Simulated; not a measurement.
K2ZnP2O7: 39K NMR of the central transition

Cell: a COD entry, its atoms then relaxed with PBE in this cell.

```cif
data_K2ZnP2O7
_symmetry_space_group_name_H-M 'P4_2/mnm'
_symmetry_Int_Tables_number 136
_cell_length_a 7.8580
_cell_length_b 7.8580
_cell_length_c 11.3220
_cell_angle_alpha 90.000
_cell_angle_beta 90.000
_cell_angle_gamma 90.000
loop_
_atom_site_label
_atom_site_type_symbol
_atom_site_symmetry_multiplicity
_atom_site_Wyckoff_symbol
_atom_site_fract_x
_atom_site_fract_y
_atom_site_fract_z
K1 K 4 f 0.8140 0.1860 0.5000
K5 K 4 g 0.8510 0.1490 0.0000
Zn Zn 4 d 0.5000 0.0000 0.2500
P P 8 j 0.1378 0.1378 0.2847
O21 O 8 j 0.1365 0.1365 0.1518
O29 O 16 k 0.3054 0.0795 0.3443
O45 O 4 e 0.0000 0.0000 0.3370
```

One atom of each set is listed.

Level of theory: DFT, PBE, plane waves and PAW, scalar-relativistic, 420 eV cutoff, Γ-centred 3×3×2 k-points, Fermi–Dirac smearing 0.02 eV.

39K has I = 3/2 and Q = 60.30 mb (Pyykkö 2018); at 7.05 T its Larmor frequency is ν₀ = 14.0 MHz. Only the quadrupole interaction is simulated: positions count from each site's isotropic chemical shift, and shift anisotropy, dipolar and J coupling are left out.

**Question.** Simulate the second-order pattern (static powder, Gaussian broadening 4 kHz) of site K1 (8 O at 2.62–2.89 Å).

**Answer.** The calculation gives C_Q = 2.67 MHz and η = 0.73, so ν_Q = 1.34 MHz and the centre of gravity lies at -1066 ppm (-14.9 kHz).

```csv
offset (kHz),height
-79.9,0
-75.9,3
-72.0,24
-68.0,34
-64.0,36
-60.0,37
-56.0,38
-52.0,40
-48.1,42
-44.1,44
-40.1,46
-36.1,49
-32.1,52
-28.1,56
-24.2,61
-20.2,68
-16.2,80
-12.2,100
-8.2,91
-4.2,82
-0.3,82
3.7,84
7.7,92
11.7,91
15.7,51
19.7,39
23.6,35
27.6,33
31.6,31
35.6,21
39.6,3
43.6,0
```

The database entry as given showed forces above 3 eV/Å or a pressure above 30 GPa, though relaxing it moves no atom far.

The relaxation (8 steps) took 6.8 min of wall time (6.8 min of CPU time) and 1.7 GiB at its peak, on 1 thread of Intel Xeon Platinum 8259CL CPU @ 2.50GHz (Skylake/Cascade Lake) (x86_64; 16 cores open to the job, memory cap 3.0 GiB, no GPU), a shared host with a load of 0.6 a core.
